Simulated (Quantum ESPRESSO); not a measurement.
# BiO (R3m) in Quantum ESPRESSO: equation of state

Aim: energy against volume of BiO in PBE, for its equilibrium volume and stiffness.

All numbers are computed with Quantum ESPRESSO 7.5; they aren't measurements. Logs are shortened: lines on timing, memory, paths and dates and some standing lists are left out, and cuts for length are marked.

### Step 1. Starting point

The structure is trigonal, space group R3m (No. 160). Conventional cell: a = 4.000 Å, b = 4.000 Å, c = 9.367 Å, α = 90.00°, β = 90.00°, γ = 120.00°. Around Bi (site symmetry 3m) lie 4 O at 2.41 to 2.44 Å. O (site symmetry 3m) is surrounded by 4 Bi at 2.41 to 2.44 Å.

The cell comes from a database or a generator and needn't be the stable form of this composition.

### Step 2. Single point, PBE, 20.33 Å³/atom

The input, pw.in:

```
&CONTROL
  calculation = 'scf'
  prefix = 'pwscf'
  outdir = './tmp'
  pseudo_dir = './pseudo'
  tprnfor = .true.
  tstress = .true.
  disk_io = 'nowf'
/
&SYSTEM
  ibrav = 0
  nat = 2
  ntyp = 2
  ecutwfc = 55
  ecutrho = 440
  nbnd = 17
  occupations = 'smearing'
  smearing = 'fd'
  degauss = 0.00367493
/
&ELECTRONS
  conv_thr = 4d-10
  electron_maxstep = 120
  mixing_beta = 0.5
/
ATOMIC_SPECIES
Bi   208.9804 Bi_pbe_v1.uspp.F.UPF
O     15.9990 O.pbe-n-kjpaw_psl.0.1.UPF
CELL_PARAMETERS angstrom
   1.9590728313    1.1310712265    3.0585898092
  -1.9590728313    1.1310712265    3.0585898092
   0.0000000000   -2.2621424530    3.0585898092
ATOMIC_POSITIONS crystal
Bi     0.0072720000    0.0072720000    0.0072720000
O      0.2677280000    0.2677280000    0.2677280000
K_POINTS automatic
8 8 8 0 0 0
```

Potentials or basis: SSSP 1.3 efficiency PBE.

The run is started by

```bash
$ OMP_NUM_THREADS=1 pw.x -in pw.in > pw.out
```

pw.out:

```text
This program is part of the open-source Quantum ESPRESSO suite
     for quantum simulation of materials; please cite
         "P. Giannozzi et al., J. Phys.:Condens. Matter 21 395502 (2009);
         "P. Giannozzi et al., J. Phys.:Condens. Matter 29 465901 (2017);
         "P. Giannozzi et al., J. Chem. Phys. 152 154105 (2020);
     in publications or presentations arising from this work. More details at

     file O.pbe-n-kjpaw_psl.0.1.UPF: wavefunction(s)  2P renormalized
     Message from routine setup:
     using ibrav=0 with symmetry is DISCOURAGED, use correct ibrav instead

     G-vector sticks info
     --------------------
     sticks:   dense  smooth     PW     G-vecs:    dense   smooth      PW
     Sum        1589     789    249                42693    15057    2649

     Using Slab Decomposition

     bravais-lattice index     =            0
     lattice parameter (alat)  =       7.1890  a.u.
     unit-cell volume          =     274.4161 (a.u.)^3
     number of atoms/cell      =            2
     number of atomic types    =            2
     number of electrons       =        21.00
     number of Kohn-Sham states=           17
     kinetic-energy cutoff     =      55.0000  Ry
     charge density cutoff     =     440.0000  Ry
     scf convergence threshold =      4.0E-10
     mixing beta               =       0.5000
     number of iterations used =            8  plain     mixing
     Exchange-correlation= SLA  PW   PBX  PBC
                           (   1   4   3   4   0   0   0)

     celldm(1)=   7.188976  celldm(2)=   0.000000  celldm(3)=   0.000000
     celldm(4)=   0.000000  celldm(5)=   0.000000  celldm(6)=   0.000000

     crystal axes: (cart. coord. in units of alat)
               a(1) = (   0.514971   0.297318   0.803994 )
               a(2) = (  -0.514971   0.297318   0.803994 )
               a(3) = (   0.000000  -0.594637   0.803994 )

     reciprocal axes: (cart. coord. in units 2 pi/alat)
               b(1) = (  0.970929  0.560566  0.414597 )
               b(2) = ( -0.970929  0.560566  0.414597 )
               b(3) = ( -0.000000 -1.121133  0.414597 )

     PseudoPot. # 1 for Bi read from file:
     Bi_pbe_v1.uspp.F.UPF
     Pseudo is Ultrasoft + core correction, Zval = 15.0
     Generated by new atomic code, or converted to UPF format
     Using radial grid of  899 points,  6 beta functions with:
                l(1) =   0
                l(2) =   0
                l(3) =   1
                l(4) =   1
                l(5) =   2
                l(6) =   2
     Q(r) pseudized with  6 coefficients,  rinner =    1.000   1.000   1.000
                                                       1.000   1.000

     PseudoPot. # 2 for O  read from file:
     O.pbe-n-kjpaw_psl.0.1.UPF
     Pseudo is Projector augmented-wave + core cor, Zval =  6.0
     Generated using "atomic" code by A. Dal Corso  v.5.0.99 svn rev. 10869
     Shape of augmentation charge: BESSEL
     Using radial grid of 1095 points,  4 beta functions with:
                l(1) =   0
                l(2) =   0
                l(3) =   1
                l(4) =   1
     Q(r) pseudized with 0 coefficients

     atomic species   valence    mass     pseudopotential
     Bi               15.00   208.98040     Bi( 1.00)
     O                 6.00    15.99900     O ( 1.00)

      6 Sym. Ops. (no inversion) found

   Cartesian axes

     site n.     atom                  positions (alat units)
         1        Bi     tau(   1) = (   0.0000000  -0.0000000   0.0175399  )
         2        O      tau(   2) = (  -0.0000000  -0.0000000   0.6457555  )

     number of k points=    65  Fermi-Dirac smearing, width (Ry)=  0.0037
                       cart. coord. in units 2pi/alat
        k(    1) = (   0.0000000   0.0000000   0.0000000), wk =   0.0039062
        k(    2) = (  -0.0000000  -0.1401416   0.0518246), wk =   0.0234375
        k(    3) = (  -0.0000000  -0.2802831   0.1036491), wk =   0.0234375
        k(    4) = (  -0.0000000  -0.4204247   0.1554737), wk =   0.0234375
        k(    5) = (   0.0000000   0.5605663  -0.2072983), wk =   0.0117188
        k(    6) = (  -0.1213662  -0.0700708   0.1036491), wk =   0.0234375
[... 57 lines left out ...]
        k(   64) = (   0.8495631   0.3503539  -0.2072983), wk =   0.0234375
        k(   65) = (   0.0000000   0.0000000  -0.6218948), wk =   0.0039062

     Dense  grid:    42693 G-vectors     FFT dimensions: (  48,  48,  48)

     Smooth grid:    15057 G-vectors     FFT dimensions: (  36,  36,  36)

     Check: negative core charge=   -0.000002

     Initial potential from superposition of free atoms

     starting charge      20.0000, renormalised to      21.0000

     negative rho (up, down):  4.335E-02 0.000E+00
     Starting wfcs are   13 randomized atomic wfcs +    4 random wfcs

     Self-consistent Calculation

     iteration #  1     ecut=    55.00 Ry     beta= 0.50
     Davidson diagonalization with overlap
     ethr =  1.00E-02,  avg # of iterations =  6.0

     negative rho (up, down):  4.003E-02 0.000E+00

     total energy              =    -226.68785467 Ry
     estimated scf accuracy    <       0.58907668 Ry

     iteration #  2     ecut=    55.00 Ry     beta= 0.50
     Davidson diagonalization with overlap
     ethr =  2.81E-03,  avg # of iterations =  2.1
[... 78 lines left out ...]
     iteration # 11     ecut=    55.00 Ry     beta= 0.50
     Davidson diagonalization with overlap
     ethr =  3.32E-12,  avg # of iterations =  2.0

     negative rho (up, down):  4.092E-02 0.000E+00

     End of self-consistent calculation

          k = 0.0000 0.0000 0.0000 (  1885 PWs)   bands (ev):

   -12.9144 -12.9144 -12.8929 -12.8610 -12.8610  -9.1282   0.7060   6.3768
     6.3768   6.6386  13.2789  13.2789  13.6342  16.6562  21.1265  21.1265
    21.5594

          k =-0.0000-0.1401 0.0518 (  1900 PWs)   bands (ev):

   -12.9277 -12.9094 -12.8887 -12.8610 -12.8597  -9.0207   0.5191   6.2855
     6.4144   6.5591  12.3954  13.4275  13.6527  17.8208  20.5246  20.6248
    21.1230
[... 235 lines left out ...]
          k = 0.6068 0.0701-0.2591 (  1874 PWs)   bands (ev):

   -13.0378 -12.8849 -12.8641 -12.8491 -12.8232  -8.0587  -0.6969   4.3836
     5.2780   8.4905  10.5106  12.4982  14.1070  17.1047  21.5060  21.8761
    24.0453

          k = 0.6068-0.0701-0.2073 (  1892 PWs)   bands (ev):

   -13.0195 -12.8922 -12.8696 -12.8541 -12.8246  -8.1610  -0.6878   4.5188
     5.7092   7.9182  11.1625  12.4691  13.9945  17.9194  20.5975  21.5902
    23.6072

          k = 0.4855 0.2803-0.2591 (  1890 PWs)   bands (ev):

   -13.0624 -12.8903 -12.8392 -12.8327 -12.8319  -8.0674  -0.6649   4.9735
     5.0178   8.1681   9.4893  13.7847  14.3685  16.0099  20.5532  24.0569
    24.9074
[... 121 lines left out ...]
          k = 0.0000 0.0000-0.6219 (  1862 PWs)   bands (ev):

   -13.0162 -12.9007 -12.9007 -12.8250 -12.8250  -8.2440  -0.2450   5.6720
     5.8096   5.8096  11.4355  13.4585  13.4585  17.4288  20.9594  20.9594
    21.9373

     the Fermi energy is    11.0307 ev

!    total energy              =    -226.86791891 Ry
     estimated scf accuracy    <          1.6E-10 Ry
     smearing contrib. (-TS)   =      -0.00082673 Ry
     internal energy E=F+TS    =    -226.86709218 Ry

     The total energy is F=E-TS. E is the sum of the following terms:
     one-electron contribution =     -58.66294299 Ry
     hartree contribution      =      43.42668508 Ry
     xc contribution           =     -72.03446851 Ry
     ewald contribution        =    -130.05631029 Ry
     one-center paw contrib.   =      -9.54005547 Ry

     convergence has been achieved in  11 iterations

     negative rho (up, down):  4.092E-02 0.000E+00

     Forces acting on atoms (cartesian axes, Ry/au):

     atom    1 type  1   force =     0.00000000    0.00000000   -0.00056988
     atom    2 type  2   force =    -0.00000000   -0.00000000    0.00056988

     Total force =     0.000806     Total SCF correction =     0.000001

     Computing stress (Cartesian axis) and pressure

     negative rho (up, down):  4.092E-02 0.000E+00
          total   stress  (Ry/bohr**3)                   (kbar)     P=       58.60
   0.00041319  -0.00000000  -0.00000000           60.78       -0.00       -0.00
   0.00000000   0.00041319   0.00000000            0.00       60.78        0.00
   0.00000000  -0.00000000   0.00036870            0.00       -0.00       54.24

=------------------------------------------------------------------------------=
   JOB DONE.
=------------------------------------------------------------------------------=
```

Run time: 29 s. Hardware: 1 thread of Intel Xeon Platinum 8488C (Sapphire Rapids), shared host; peak memory 0.23 GiB.

Results:

| Property | Result |
| --- | --- |
| Free energy | -3086.6953 eV |
| Pressure | 5.9 GPa |
| Largest force | 0.015 eV/Å |
| Band gap on the k mesh | none (metal or under the smearing width) |

Caveat: spin-orbit coupling is left out, which moves the levels of the heavy elements; an odd number of electrons without spin polarisation forces a metal; a magnetic or distorted state may lie lower.

### Step 3. Single point, PBE, 20.76 Å³/atom

pw.in, as its differences from that of step 2:

```diff
@@ -29,5 +29,5 @@
 CELL_PARAMETERS angstrom
-   1.9590728313    1.1310712265    3.0585898092
-  -1.9590728313    1.1310712265    3.0585898092
-   0.0000000000   -2.2621424530    3.0585898092
+   1.9728695734    1.1390367793    3.0801298838
+  -1.9728695734    1.1390367793    3.0801298838
+   0.0000000000   -2.2780735586    3.0801298838
 ATOMIC_POSITIONS crystal
```

Potentials or basis: SSSP 1.3 efficiency PBE.

The run is started by

```bash
$ OMP_NUM_THREADS=1 pw.x -in pw.in > pw.out
```

It took 30 s on 1 thread of Intel Xeon Platinum 8488C (Sapphire Rapids), shared host; peak memory 0.23 GiB.

The run converged. Its results:

```
Free energy            : -3086.7222 eV
Pressure               : 3.8 GPa
Largest force          : 0.004 eV/Å
Band gap on the k mesh : none (metal or under the smearing width)
```

Caveat: spin-orbit coupling is left out, which moves the levels of the heavy elements; an odd number of electrons without spin polarisation forces a metal; a magnetic or distorted state may lie lower.

### Step 4. Single point, PBE, 21.20 Å³/atom

pw.in, as its differences from that of step 3:

```diff
@@ -29,5 +29,5 @@
 CELL_PARAMETERS angstrom
-   1.9728695734    1.1390367793    3.0801298838
-  -1.9728695734    1.1390367793    3.0801298838
-   0.0000000000   -2.2780735586    3.0801298838
+   1.9864760004    1.1468924536    3.1013728301
+  -1.9864760004    1.1468924536    3.1013728301
+   0.0000000000   -2.2937849072    3.1013728301
 ATOMIC_POSITIONS crystal
```

The run is started by

```bash
$ OMP_NUM_THREADS=1 pw.x -in pw.in > pw.out
```

It took 30 s on 1 thread of Intel Xeon Platinum 8488C (Sapphire Rapids), shared host; peak memory 0.24 GiB.

The run converged. Its results:

| Property | Result |
| --- | --- |
| Free energy | -3086.7383 eV |
| Pressure | 1.9 GPa |
| Largest force | 0.006 eV/Å |
| Band gap on the k mesh | none (metal or under the smearing width) |

Caveat: spin-orbit coupling is left out, which moves the levels of the heavy elements; an odd number of electrons without spin polarisation forces a metal; a magnetic or distorted state may lie lower.

### Step 5. Single point, PBE, 21.63 Å³/atom

pw.in, as its differences from that of step 4:

```diff
@@ -29,5 +29,5 @@
 CELL_PARAMETERS angstrom
-   1.9864760004    1.1468924536    3.1013728301
-  -1.9864760004    1.1468924536    3.1013728301
-   0.0000000000   -2.2937849072    3.1013728301
+   1.9998985427    1.1546419620    3.1223286876
+  -1.9998985427    1.1546419620    3.1223286876
+   0.0000000000   -2.3092839240    3.1223286876
 ATOMIC_POSITIONS crystal
```

The run is started by

```bash
$ OMP_NUM_THREADS=1 pw.x -in pw.in > pw.out
```

It took 29 s on 1 thread of Intel Xeon Platinum 8488C (Sapphire Rapids), shared host; peak memory 0.24 GiB.

Results (log left out):

```yaml
Free_energy: -3086.7448 eV
Pressure: 0.2 GPa
Largest_force: 0.015 eV/Å
Band_gap_on_the_k_mesh: none (metal or under the smearing width)
```

Caveat: spin-orbit coupling is left out, which moves the levels of the heavy elements; an odd number of electrons without spin polarisation forces a metal; a magnetic or distorted state may lie lower.

### Step 6. Single point, PBE, 22.06 Å³/atom

pw.in, as its differences from that of step 5:

```diff
@@ -29,5 +29,5 @@
 CELL_PARAMETERS angstrom
-   1.9998985427    1.1546419620    3.1223286876
-  -1.9998985427    1.1546419620    3.1223286876
-   0.0000000000   -2.3092839240    3.1223286876
+   2.0131432899    1.1622888204    3.1430069636
+  -2.0131432899    1.1622888204    3.1430069636
+   0.0000000000   -2.3245776407    3.1430069636
 ATOMIC_POSITIONS crystal
```

Potentials or basis: SSSP 1.3 efficiency PBE.

The run is started by

```bash
$ OMP_NUM_THREADS=1 pw.x -in pw.in > pw.out
```

It took 30 s on 1 thread of Intel Xeon Platinum 8488C (Sapphire Rapids), shared host; peak memory 0.24 GiB.

Results (log left out):

| Quantity | Value |
| --- | --- |
| Free energy | -3086.7427 eV |
| Pressure | -1.3 GPa |
| Largest force | 0.023 eV/Å |
| Band gap on the k mesh | none (metal or under the smearing width) |

Caveat: spin-orbit coupling is left out, which moves the levels of the heavy elements; an odd number of electrons without spin polarisation forces a metal; a magnetic or distorted state may lie lower.

### Step 7. Single point, PBE, 22.50 Å³/atom

pw.in, as its differences from that of step 6:

```diff
@@ -29,5 +29,5 @@
 CELL_PARAMETERS angstrom
-   2.0131432899    1.1622888204    3.1430069636
-  -2.0131432899    1.1622888204    3.1430069636
-   0.0000000000   -2.3245776407    3.1430069636
+   2.0262160152    1.1698363618    3.1634166717
+  -2.0262160152    1.1698363618    3.1634166717
+   0.0000000000   -2.3396727237    3.1634166717
 ATOMIC_POSITIONS crystal
```

The run is started by

```bash
$ OMP_NUM_THREADS=1 pw.x -in pw.in > pw.out
```

It took 33 s on 1 thread of Intel Xeon Platinum 8488C (Sapphire Rapids), shared host; peak memory 0.25 GiB.

The run converged. Its results:

```
Free energy            : -3086.7328 eV
Pressure               : -2.6 GPa
Largest force          : 0.030 eV/Å
Band gap on the k mesh : none (metal or under the smearing width)
```

Caveat: spin-orbit coupling is left out, which moves the levels of the heavy elements; an odd number of electrons without spin polarisation forces a metal; a magnetic or distorted state may lie lower.

### Step 8. Single point, PBE, 22.93 Å³/atom

pw.in, as its differences from that of step 7:

```diff
@@ -29,5 +29,5 @@
 CELL_PARAMETERS angstrom
-   2.0262160152    1.1698363618    3.1634166717
-  -2.0262160152    1.1698363618    3.1634166717
-   0.0000000000   -2.3396727237    3.1634166717
+   2.0391221977    1.1772877498    3.1835663657
+  -2.0391221977    1.1772877498    3.1835663657
+   0.0000000000   -2.3545754995    3.1835663657
 ATOMIC_POSITIONS crystal
```

The run is started by

```bash
$ OMP_NUM_THREADS=1 pw.x -in pw.in > pw.out
```

Wall time 29 s (1 thread of Intel Xeon Platinum 8488C (Sapphire Rapids), shared host); peak memory 0.25 GiB.

Results (log left out):

| Property | Result |
| --- | --- |
| Free energy | -3086.7160 eV |
| Pressure | -3.9 GPa |
| Largest force | 0.037 eV/Å |
| Band gap on the k mesh | none (metal or under the smearing width) |

Caveat: spin-orbit coupling is left out, which moves the levels of the heavy elements; an odd number of electrons without spin polarisation forces a metal; a magnetic or distorted state may lie lower.

### Step 9. Equation of state, PBE

Potentials or basis: SSSP 1.3 efficiency PBE.

No new run: the results of the series are fitted here.

What came out:

```
Equilibrium volume                        : 21.73 Å³/atom
Bulk modulus at fixed shape and positions : 78 GPa
Pressure derivative of the bulk modulus   : 4.5
```

Energy against volume, from the lowest point:
| volume (Å³/atom) | energy (meV/atom) |
| --- | --- |
| 20.332 | 24.77 |
| 20.765 | 11.32 |
| 21.197 | 3.25 |
| 21.630 | 0.00 |
| 22.063 | 1.06 |
| 22.495 | 6.00 |
| 22.928 | 14.39 |

Caveat: the cell was scaled at fixed shape and fractional positions, which overstates the stiffness of a crystal with free parameters, most of all of layers and chains; spin-orbit coupling is left out, which moves the levels of the heavy elements.
